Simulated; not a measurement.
# MnRh: the effect of functional

MnRh:

```
Rh Mn
1.0
     2.81550    0.00000    0.00000
     0.00000    2.81550    0.00000
     0.00000    0.00000    3.60685
Rh Mn
1 1
Cartesian
  1.4077 1.4077 1.8034
  0.0000 0.0000 0.0000
```

The cell isn't the ideal one: volume scaled by 1.04.

Alike in all runs:

| Quantity | Value |
| --- | --- |
| Program | unnamed code |
| Task | single point |
| Potentials or basis | all-electron LAPW, scalar-relativistic |
| Cutoff | 265 eV (chosen from the basis error) |
| Basis error allowed | 0.001 eV/atom |
| k mesh | 10 × 10 × 8 |
| Occupations | fermi-dirac, width 0.05 eV |
| Spin | collinear spin, ferromagnetic start |
| Starting moments | [0.6, 4.0] μB |

```csv
functional,pressure (GPa),moment (μB)
LDA,-21.0,3.33
PBEsol,?,?
r2SCAN,-2.5,4.07
```

Q: What does the run with functional PBEsol give?

A: Pressure -13.6 GPa; moment 3.49 μB.

Time and hardware: 3 timed runs behind this (inputs of 2 atoms) needed 24 to 41 s of wall time each, on 2 threads of Intel Xeon Platinum 8488C (Sapphire Rapids). The hosts were shared, so the times are rough. The program was a development build.
